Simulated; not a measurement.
InPt₃ at several levels of theory

One geometry, relaxed with PBE, and single points on it; plane waves with PAW potentials, scalar-relativistic unless the row names spin-orbit coupling. No spin polarisation. Meshes are on the primitive cell of 4 atoms. Gaps are the least over mesh and band path; pressure is positive in compression. Smearing is Gaussian, 0.10 eV.

```yaml
crystal:
  lattice:
    - [4.04902, 0.00000, 0.00000]
    - [0.00000, 4.04902, 0.00000]
    - [0.00000, 0.00000, 4.04902]
  atoms:
    - { symbol: In, position: [0.00000, 0.00000, 0.00000] }
    - { symbol: Pt, position: [0.50000, 0.50000, 0.00000] }
    - { symbol: Pt, position: [0.00000, 0.50000, 0.50000] }
    - { symbol: Pt, position: [0.50000, 0.00000, 0.50000] }
```

```json
{"level": "PBE", "cutoff (eV)": "420", "k mesh": "10×10×10", "gap (eV)": "0", "pressure (GPa)": "0.0", "rough cost with bands (core-min)": "0.5"}
{"level": "r2SCAN", "cutoff (eV)": "500", "k mesh": "10×10×10", "gap (eV)": "0", "pressure (GPa)": "-5.3", "rough cost with bands (core-min)": "0.7"}
{"level": "PBE with spin-orbit coupling", "cutoff (eV)": "420", "k mesh": "10×10×10", "gap (eV)": "0", "pressure (GPa)": "0.0", "rough cost with bands (core-min)": "1.2"}
{"level": "LDA", "cutoff (eV)": "420", "k mesh": "10×10×10", "gap (eV)": "0", "pressure (GPa)": "-13.2", "rough cost with bands (core-min)": "0.5"}
```

Spin-orbit coupling is left out except in a row that names it, which matters for the bands of heavy elements.

Hardware for the timed runs behind this: one thread of Intel Xeon 6975P-C (Granite Rapids). The hosts were shared with other jobs. The program was a development build.
